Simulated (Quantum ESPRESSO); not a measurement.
# NiSe (Sederholmite) (P6_3/mmc) in Quantum ESPRESSO: reference runs

Reference runs on NiSe (Sederholmite): the cell as given and a disturbed copy.

All numbers are computed with Quantum ESPRESSO 7.5; they aren't measurements. Logs are shortened: lines on timing, memory, paths and dates and some standing lists are left out, and cuts for length are marked.

## 1. The crystal as given

The structure is hexagonal, space group P6_3/mmc (No. 194). Conventional cell: a = 3.661 Å, b = 3.661 Å, c = 5.356 Å, α = 90.00°, β = 90.00°, γ = 120.00°. Se (site symmetry -6m2) has 6 Ni at 2.50 Å as nearest neighbours. Around Ni (site symmetry -3m) lie 6 Se at 2.50 Å and 2 Ni at 2.68 Å.

## 2. Single point, PBE, collinear spin, ferromagnetic start

Contents of pw.in:

```
&CONTROL
  calculation = 'scf'
  prefix = 'pwscf'
  outdir = './tmp'
  pseudo_dir = './pseudo'
  tprnfor = .true.
  tstress = .true.
  disk_io = 'nowf'
/
&SYSTEM
  ibrav = 0
  nat = 4
  ntyp = 2
  ecutwfc = 55
  ecutrho = 440
  nbnd = 36
  occupations = 'smearing'
  smearing = 'fd'
  degauss = 0.00367493
  nspin = 2
  starting_magnetization(1) = 0
  starting_magnetization(2) = 0.0556
/
&ELECTRONS
  conv_thr = 8d-10
  electron_maxstep = 120
  mixing_beta = 0.3
/
ATOMIC_SPECIES
Se    78.9710 Se_pbe_v1.uspp.F.UPF
Ni    58.6934 ni_pbe_v1.4.uspp.F.UPF
CELL_PARAMETERS angstrom
   3.6613000000    0.0000000000    0.0000000000
  -1.8306500000    3.1707788109    0.0000000000
   0.0000000000    0.0000000000    5.3562000000
ATOMIC_POSITIONS crystal
Se     0.6666666667    0.3333333333    0.7500000000
Se     0.3333333333    0.6666666667    0.2500000000
Ni     0.0000000000    0.0000000000    0.5000000000
Ni     0.0000000000    0.0000000000    0.0000000000
K_POINTS automatic
8 8 5 0 0 0
```

Potentials or basis: SSSP 1.3 efficiency PBE.

Launch:

```console
OMP_NUM_THREADS=1 mpirun -n 2 pw.x -nk 2 -in pw.in > pw.out
```

pw.out:

```text
This program is part of the open-source Quantum ESPRESSO suite
     for quantum simulation of materials; please cite
[... 6 lines left out ...]
     using ibrav=0 with symmetry is DISCOURAGED, use correct ibrav instead

     K-points division:     npool     =       2
     Subspace diagonalization in iterative solution of the eigenvalue problem:
     a serial algorithm will be used

     G-vector sticks info
     --------------------
     sticks:   dense  smooth     PW     G-vecs:    dense   smooth      PW
     Sum        1459     733    211                65305    23123    3679

     Using Slab Decomposition

     bravais-lattice index     =            0
     lattice parameter (alat)  =       6.9189  a.u.
     unit-cell volume          =     419.6185 (a.u.)^3
     number of atoms/cell      =            4
     number of atomic types    =            2
     number of electrons       =        48.00
     number of Kohn-Sham states=           36
     kinetic-energy cutoff     =      55.0000  Ry
     charge density cutoff     =     440.0000  Ry
     scf convergence threshold =      8.0E-10
     mixing beta               =       0.3000
     number of iterations used =            8  plain     mixing
     Exchange-correlation=  SLA  PW   PBX  PBC
                           (   1   4   3   4   0   0   0)

     celldm(1)=   6.918854  celldm(2)=   0.000000  celldm(3)=   0.000000
     celldm(4)=   0.000000  celldm(5)=   0.000000  celldm(6)=   0.000000

     crystal axes: (cart. coord. in units of alat)
               a(1) = (   1.000000   0.000000   0.000000 )
               a(2) = (  -0.500000   0.866025   0.000000 )
               a(3) = (   0.000000   0.000000   1.462923 )

     reciprocal axes: (cart. coord. in units 2 pi/alat)
               b(1) = (  1.000000  0.577350 -0.000000 )
               b(2) = (  0.000000  1.154701  0.000000 )
               b(3) = (  0.000000 -0.000000  0.683563 )

     PseudoPot. # 1 for Se read from file:
     Se_pbe_v1.uspp.F.UPF
     Pseudo is Ultrasoft + core correction, Zval =  6.0
     Generated by new atomic code, or converted to UPF format
     Using radial grid of  877 points,  6 beta functions with:
                l(1) =   0
                l(2) =   0
                l(3) =   1
                l(4) =   1
                l(5) =   2
                l(6) =   2
     Q(r) pseudized with  8 coefficients,  rinner =    1.300   1.300   1.300
                                                       1.300   1.300

     PseudoPot. # 2 for Ni read from file:
     ni_pbe_v1.4.uspp.F.UPF
     Pseudo is Ultrasoft + core correction, Zval = 18.0
     Generated by new atomic code, or converted to UPF format
     Using radial grid of  865 points,  6 beta functions with:
                l(1) =   0
                l(2) =   0
                l(3) =   1
                l(4) =   1
                l(5) =   2
                l(6) =   2
     Q(r) pseudized with 10 coefficients,  rinner =    0.980   0.980   0.980
                                                       0.980   0.980

     atomic species   valence    mass     pseudopotential
     Se                6.00    78.97100     Se( 1.00)
     Ni               18.00    58.69340     Ni( 1.00)

     Starting magnetic structure
     atomic species   magnetization
     Se              0.000
     Ni              0.056

     24 Sym. Ops., with inversion, found (12 have fractional translation)

   Cartesian axes

     site n.     atom                  positions (alat units)
         1        Se     tau(   1) = (   0.5000000   0.2886751   1.0971923  )
         2        Se     tau(   2) = (  -0.0000000   0.5773503   0.3657308  )
         3        Ni     tau(   3) = (   0.0000000   0.0000000   0.7314615  )
         4        Ni     tau(   4) = (   0.0000000   0.0000000   0.0000000  )

     number of k points=    30  Fermi-Dirac smearing, width (Ry)=  0.0037
                       cart. coord. in units 2pi/alat
        k(    1) = (   0.0000000   0.0000000   0.0000000), wk =   0.0031250
        k(    2) = (   0.0000000   0.0000000   0.1367126), wk =   0.0062500
        k(    3) = (   0.0000000   0.0000000   0.2734252), wk =   0.0062500
        k(    4) = (   0.0000000   0.1443376   0.0000000), wk =   0.0187500
        k(    5) = (   0.0000000   0.1443376   0.1367126), wk =   0.0375000
        k(    6) = (   0.0000000   0.1443376   0.2734252), wk =   0.0375000
[... 22 lines left out ...]
        k(   29) = (   0.2500000   0.5773503   0.1367126), wk =   0.0375000
        k(   30) = (   0.2500000   0.5773503   0.2734252), wk =   0.0375000

     Dense  grid:    65305 G-vectors     FFT dimensions: (  48,  48,  72)

     Smooth grid:    23123 G-vectors     FFT dimensions: (  36,  36,  48)

     Check: negative core charge=   -0.000004
     Generating pointlists ...
     new r_m :   0.2819 (alat units)  1.9506 (a.u.) for type    1
     new r_m :   0.2819 (alat units)  1.9506 (a.u.) for type    2

     Initial potential from superposition of free atoms

     starting charge      43.9999, renormalised to      48.0000
     Starting wfcs are   34 randomized atomic wfcs +    2 random wfcs

     Self-consistent Calculation

     iteration #  1     ecut=    55.00 Ry     beta= 0.30
     Davidson diagonalization with overlap
     ethr =  1.00E-02,  avg # of iterations =  5.9

     total energy              =    -741.58496242 Ry
     estimated scf accuracy    <      98.84587024 Ry

     total magnetization       =     0.21 Bohr mag/cell
     absolute magnetization    =     0.30 Bohr mag/cell

     iteration #  2     ecut=    55.00 Ry     beta= 0.30
     Davidson diagonalization with overlap
     ethr =  1.00E-02,  avg # of iterations =  3.0

     total energy              =    -773.51452500 Ry
     estimated scf accuracy    <      33.73391456 Ry

     total magnetization       =     0.09 Bohr mag/cell
     absolute magnetization    =     0.11 Bohr mag/cell
[... 161 lines left out ...]
     iteration # 19     ecut=    55.00 Ry     beta= 0.30
     Davidson diagonalization with overlap
     ethr =  2.05E-12,  avg # of iterations =  4.9

     total energy              =    -773.83133633 Ry
     estimated scf accuracy    <          1.3E-09 Ry

     total magnetization       =    -0.00 Bohr mag/cell
     absolute magnetization    =     0.00 Bohr mag/cell

     iteration # 20     ecut=    55.00 Ry     beta= 0.30
     Davidson diagonalization with overlap
     ethr =  2.05E-12,  avg # of iterations =  1.9

     Magnetic moment per site  (integrated on atomic sphere of radius R)
     atom   1 (R=0.282)  charge=  3.7109  magn= -0.0000
     atom   2 (R=0.282)  charge=  3.7109  magn= -0.0000
     atom   3 (R=0.282)  charge= 16.6880  magn=  0.0000
     atom   4 (R=0.282)  charge= 16.6880  magn=  0.0000

     End of self-consistent calculation

 ------ SPIN UP ------------

          k = 0.0000 0.0000 0.0000 (  2909 PWs)   bands (ev):

   -91.0502 -91.0461 -51.4889 -51.4823 -51.4823 -51.4775 -51.4775 -51.4363
    -3.4893  -1.2309   4.8973   7.6790   7.6790   9.2298   9.8514   9.8514
    10.0942  10.0942  10.8314  10.8314  10.8374  10.8374  11.8614  12.0876
    13.6414  13.6414  15.1295  15.4133  18.5283  18.5283  21.8632  21.8632
    22.4863  22.8152  22.8152  22.9140

          k = 0.0000 0.0000 0.1367 (  2898 PWs)   bands (ev):

   -91.0498 -91.0465 -51.4839 -51.4818 -51.4818 -51.4780 -51.4780 -51.4413
    -3.3360  -1.5565   5.4764   7.8066   7.8066   9.2451   9.5244   9.5244
     9.9228   9.9228  10.5979  10.5979  11.1885  11.5579  11.6014  11.6014
    13.5211  13.5211  15.5176  16.1884  18.5219  18.5219  20.5414  20.5414
    21.8979  22.0065  23.7072  23.8157

          k = 0.0000 0.0000 0.2734 (  2898 PWs)   bands (ev):
[... 209 lines left out ...]
   -91.0498 -91.0464 -51.4836 -51.4831 -51.4827 -51.4791 -51.4787 -51.4411
    -1.5519  -1.3718   5.2057   6.4034   6.5215   7.7478   8.1106   8.2612
     9.9240  10.4066  10.4202  10.6771  10.7648  10.7799  10.9409  11.4762
    12.1944  12.7463  15.7117  18.6179  18.8383  20.1397  20.6732  21.6260
    22.1639  24.1623  25.0428  25.5950

          k = 0.2500 0.5774 0.2734 (  2895 PWs)   bands (ev):

   -91.0487 -91.0474 -51.4819 -51.4815 -51.4803 -51.4800 -51.4705 -51.4543
    -1.4790  -1.4093   5.5128   5.8743   6.4725   7.0197   8.4729   8.5009
    10.1593  10.3461  10.3920  10.5531  10.6889  10.7710  10.9570  11.1641
    13.1830  13.5713  16.9198  17.8766  18.1841  19.0147  20.3104  21.1107
    22.2973  22.4898  24.3448  24.8871

 ------ SPIN DOWN ----------

          k = 0.0000 0.0000 0.0000 (  2909 PWs)   bands (ev):

   -91.0502 -91.0461 -51.4889 -51.4823 -51.4823 -51.4775 -51.4775 -51.4362
    -3.4893  -1.2309   4.8973   7.6790   7.6790   9.2298   9.8515   9.8515
    10.0942  10.0942  10.8314  10.8314  10.8374  10.8374  11.8614  12.0876
    13.6414  13.6414  15.1295  15.4133  18.5283  18.5283  21.8632  21.8632
    22.4863  22.8152  22.8152  22.9141

          k = 0.0000 0.0000 0.1367 (  2898 PWs)   bands (ev):

   -91.0498 -91.0465 -51.4839 -51.4818 -51.4818 -51.4780 -51.4780 -51.4413
    -3.3360  -1.5565   5.4764   7.8066   7.8066   9.2451   9.5244   9.5244
     9.9228   9.9228  10.5979  10.5979  11.1885  11.5579  11.6014  11.6014
    13.5211  13.5211  15.5176  16.1884  18.5219  18.5219  20.5414  20.5414
    21.8979  22.0065  23.7073  23.8157

          k = 0.0000 0.0000 0.2734 (  2898 PWs)   bands (ev):
[... 209 lines left out ...]
   -91.0498 -91.0464 -51.4836 -51.4831 -51.4827 -51.4791 -51.4787 -51.4411
    -1.5519  -1.3718   5.2057   6.4034   6.5215   7.7478   8.1106   8.2612
     9.9240  10.4066  10.4202  10.6771  10.7648  10.7799  10.9409  11.4762
    12.1944  12.7463  15.7117  18.6179  18.8383  20.1397  20.6733  21.6260
    22.1639  24.1623  25.0429  25.5950

          k = 0.2500 0.5774 0.2734 (  2895 PWs)   bands (ev):

   -91.0487 -91.0474 -51.4819 -51.4815 -51.4803 -51.4800 -51.4705 -51.4543
    -1.4790  -1.4093   5.5128   5.8743   6.4725   7.0197   8.4729   8.5009
    10.1593  10.3461  10.3920  10.5531  10.6889  10.7710  10.9570  11.1641
    13.1830  13.5713  16.9198  17.8766  18.1841  19.0147  20.3104  21.1107
    22.2973  22.4898  24.3448  24.8871

     the Fermi energy is    12.1261 ev

!    total energy              =    -773.83133633 Ry
     estimated scf accuracy    <          2.6E-11 Ry
     smearing contrib. (-TS)   =      -0.00144891 Ry
     internal energy E=F+TS    =    -773.82988742 Ry

     The total energy is F=E-TS. E is the sum of the following terms:
     one-electron contribution =    -550.85730717 Ry
     hartree contribution      =     299.61302089 Ry
     xc contribution           =    -130.70075190 Ry
     ewald contribution        =    -391.88484923 Ry

     total magnetization       =     0.00 Bohr mag/cell
     absolute magnetization    =     0.00 Bohr mag/cell

     convergence has been achieved in  20 iterations

     Forces acting on atoms (cartesian axes, Ry/au):

     atom    1 type  1   force =     0.00000000    0.00000000    0.00000000
     atom    2 type  1   force =    -0.00000000    0.00000000   -0.00000000
     atom    3 type  2   force =     0.00000000    0.00000000   -0.00000000
     atom    4 type  2   force =    -0.00000000   -0.00000000    0.00000000

     Total force =     0.000000     Total SCF correction =     0.000000

     Computing stress (Cartesian axis) and pressure

          total   stress  (Ry/bohr**3)                   (kbar)     P=       -1.54
   0.00005222  -0.00000000   0.00000000            7.68       -0.00        0.00
  -0.00000000   0.00005222   0.00000000           -0.00        7.68        0.00
   0.00000000   0.00000000  -0.00013584            0.00        0.00      -19.98

=------------------------------------------------------------------------------=
   JOB DONE.
=------------------------------------------------------------------------------=
```

Wall time 2.1 min (2 MPI ranks of Arm Neoverse V1, shared host); peak memory 0.46 GiB.

Results:

- Free energy: -10528.5117 eV
- Pressure: -0.2 GPa
- Band gap on the k mesh: none (metal or under the smearing width)
- Net moment: 0.00 μB per cell
- Absolute moment: 0.00 μB per cell
- Valence electrons inside the program's atomic spheres: Se 3.71; Ni 16.69

Levels at points of the mesh, in eV from the Fermi level:
Spin up:
```csv
k point,band 22,band 23,band 24,band 25,band 26,band 27
"(0.00, 0.00, 0.00)",-1.29,-0.26,-0.04,1.52,1.52,3.00
"(0.00, -0.50, 0.00)",-1.28,-1.23,-0.88,0.60,1.75,4.24
```
Spin down:
```csv
k point,band 20,band 21,band 22,band 23,band 24,band 25,band 26,band 27,band 28,band 29
"(0.00, 0.00, 0.00)",-1.29,-1.29,-1.29,-0.26,-0.04,1.52,1.52,3.00,3.29,6.40
"(0.00, -0.50, 0.00)",-1.63,-1.50,-1.28,-1.23,-0.88,0.60,1.75,4.24,4.32,4.89
```

## 3. Single point, PBE, collinear spin, ferromagnetic start (atoms moved at random, drawn with an rms of 0.05 Å)

Edit pw.in of step 2 so:

```diff
@@ -36,6 +36,6 @@
 ATOMIC_POSITIONS crystal
-Se     0.6666666667    0.3333333333    0.7500000000
-Se     0.3333333333    0.6666666667    0.2500000000
-Ni     0.0000000000    0.0000000000    0.5000000000
-Ni     0.0000000000    0.0000000000    0.0000000000
+Se     0.6670010000    0.3328980000    0.7505630000
+Se     0.3473930000    0.6744140000    0.2462900000
+Ni    -0.0067480000   -0.0083290000    0.4905640000
+Ni     0.0139380000    0.0096500000    0.0001030000
 K_POINTS automatic
```

Potentials or basis: SSSP 1.3 efficiency PBE.

Launch:

```console
OMP_NUM_THREADS=1 mpirun -n 2 pw.x -nk 2 -in pw.in > pw.out
```

It took 10 min on 2 MPI ranks of Arm Neoverse V1, shared host; peak memory 0.88 GiB.

It converged, with:

```
Free energy                                           : -10528.4977 eV
Pressure                                              : 0.0 GPa
Largest force                                         : 0.300 eV/Å
Band gap on the k mesh                                : none (metal or under the smearing width)
Net moment                                            : 0.00 μB per cell
Absolute moment                                       : 0.00 μB per cell
Valence electrons inside the program's atomic spheres : Se 3.50, 3.51; Ni 16.53, 16.54
```

Forces in eV/Å, atoms in the order of the input:
```
Se   0.089  0.052 -0.132
Se  -0.154 -0.119  0.023
Ni   0.096  0.102  0.266
Ni  -0.031 -0.034 -0.157
```

Stress tensor (GPa, compression positive):
```
 1.03  0.16  0.06
 0.16  0.82  0.03
 0.06  0.03 -1.84
```

Levels at points of the mesh, in eV from the Fermi level:
Spin up:
```
            k point  band 21  band 22  band 23  band 24  band 25  band 26  band 27  band 28
 (0.00, 0.00, 0.00)    -1.19    -1.13    -0.29    -0.01     1.47     1.56     3.01     3.29
(0.00, -0.50, 0.00)    -1.49    -1.29    -1.23    -0.88     0.57     1.77     4.21     4.33
(0.50, -0.50, 0.00)    -1.49    -1.29    -1.23    -0.88     0.58     1.75     4.21     4.33
(-0.50, 0.00, 0.00)    -1.52    -1.28    -1.25    -0.89     0.63     1.71     4.26     4.32
```
Spin down:
```
            k point  band 21  band 22  band 23  band 24  band 25  band 26  band 27  band 28
 (0.00, 0.00, 0.00)    -1.19    -1.13    -0.29    -0.01     1.47     1.56     3.01     3.29
(0.00, -0.50, 0.00)    -1.49    -1.29    -1.23    -0.88     0.57     1.77     4.21     4.33
(0.50, -0.50, 0.00)    -1.49    -1.29    -1.23    -0.88     0.58     1.75     4.21     4.33
(-0.50, 0.00, 0.00)    -1.52    -1.28    -1.25    -0.89     0.63     1.71     4.26     4.32
```
